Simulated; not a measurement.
BaO:

```xyz
2
Lattice="0.0000 2.7500 2.7500 2.7500 0.0000 2.7500 2.7500 2.7500 0.0000" Properties=species:S:1:pos:R:3 pbc="T T T"
Ba    0.0000    0.0000    0.0000
O     2.7500    2.7500    2.7500
```

Program: an electronic-structure code. Alike in all runs: task single point; potentials or basis all-electron PAW datasets made for the crystal; no spin polarisation; cell as given; k mesh 6 × 6 × 6; smearing fermi-dirac 0.05 eV.

Question: Order these runs on this cell by their band gap on the k mesh, lowest first.
A. level PBE0; cutoff (eV) 360
B. level PBEsol; cutoff (eV) 320
C. level HSE06; cutoff (eV) 360

Answer: B (1.86 eV), C (3.24 eV), A (3.97 eV).

Caveats: spin-orbit coupling is left out, which moves the levels of the heavy elements.

A k mesh can miss the band edges.

Time and hardware: 3 timed runs behind this (inputs of 2 atoms) took 1.9 s to 2 min of wall time each, on 1 to 2 threads of AMD EPYC 7R43 (Zen 3) or Arm Neoverse V2. The hosts were shared with other jobs. The program was a development build.
